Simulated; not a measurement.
**BaSi2: response to biaxial strain in the a-b plane**

An exercise on one series of results from a longer session: the logs are not shown, and one member is left open.

Program: an electronic-structure code. Level of theory: DFT PBE, scalar-relativistic, plane waves, PAW. These are calculated values, not measurements.

### The starting structure

Symmetry: P-3m1, No. 164, trigonal system. Conventional cell: a = 4.047 Å, b = 4.047 Å, c = 5.330 Å, α = 90.00°, β = 90.00°, γ = 120.00°. Ba (site symmetry -3m) has 6 Si at 3.28 Å as nearest neighbours. Around Si (site symmetry 3m) lie 3 Si at 2.45 Å and 3 Ba at 3.28 Å.

As a file:

```
Ba Si
1.0
     4.04700    0.00000    0.00000
    -2.02350    3.50480    0.00000
     0.00000    0.00000    5.33000
Ba Si
1 2
Direct
  0.00000 0.00000 0.00000
  0.33333 0.66667 0.43200
  0.66667 0.33333 0.56800
```

Source of the structure: the Crystallography Open Database.

The first run:

(A quick probe on a coarse mesh, which set the mesh and smearing, is not shown.)

File input.yaml:

```yaml
crystal:
  lattice:
    - [4.0469979176, 0.0, 0.0]
    - [-2.0234989588, 3.5048030057, 0.0]
    - [0.0, 0.0, 5.33]
  atoms:
    - { symbol: Ba, position: [0.0, 0.0, 0.0] }
    - { symbol: Si, position: [0.3333333333, 0.6666666667, 0.432] }
    - { symbol: Si, position: [0.6666666667, 0.3333333333, 0.568] }
basis:
  ecutwfc: 420
kpoints:
  mp_grid: { grid: [12, 12, 8] }
hamiltonian:
  xc: pbe
scf:
  occupations: { method: gaussian, width: 0.1 }
output:
  forces: true
  stress: true
  eigenvalues: true
relax:
  adjacent_minimum: "off"
  f_tol: 0.005
  max_steps: 80
  cell: { stress_tol: 0.05 }
```

Steps of the session up to this table: Full relaxation; Zero strain; At -1.5 %; The cell strained by +1.5 %; Strain -3.0 %; Strain +3.0 %; At -4.5 %; Strain +4.5 %.

One of the session's tables, all rows but one given; the rest of the session is left out.

It belongs to the step «Energy and stress against strain (a metal throughout)». Lengths are those of the vectors of the cell that was run; stresses in GPa:

```
strain (%)  ΔE (meV/atom)  a (Å)  b (Å)  c (Å)
      -4.5           45.8  3.887  3.887  5.521
      -3.0           19.5  3.948  3.948  5.458
      -1.5              ?      ?      ?      ?
      +0.0            0.0  4.070  4.070  5.337
      +1.5            4.0  4.132  4.132  5.274
      +3.0           15.4  4.193  4.193  5.214
      +4.5           31.5  4.254  4.254  5.059
```

**Question.** Estimate the row for strain (%) = -1.5.

Worked estimate for «ΔE (meV/atom)». A straight line through the neighbours (-3.0, 19.5) and (0.0, 0.0) gives 19.5 + (0.0 − 19.5) × (-1.5 + 3.0) / (0.0 + 3.0) = 9.8; a parabola fitted to 4 rows on both sides gives 4.7.

The run gave: ΔE (meV/atom): 4.6; a (Å): 4.009; b (Å): 4.009; c (Å): 5.395. In «ΔE (meV/atom)» the line misses by +5.2 and the parabola by +0.1.

ΔE is over the unstrained cell. Stress in GPa, positive in compression, on the Cartesian axes of the input. 

Wall times with 3 atoms in the input: PBE single point (2 runs), 1.6 to 8.6 s each; PBE cell relaxation (7 runs), 37 to 90 s each. They ran on one thread of Arm Neoverse V2 (where recorded). This isn't a like-for-like benchmark. Some hosts were shared with other jobs. The program was a development build.
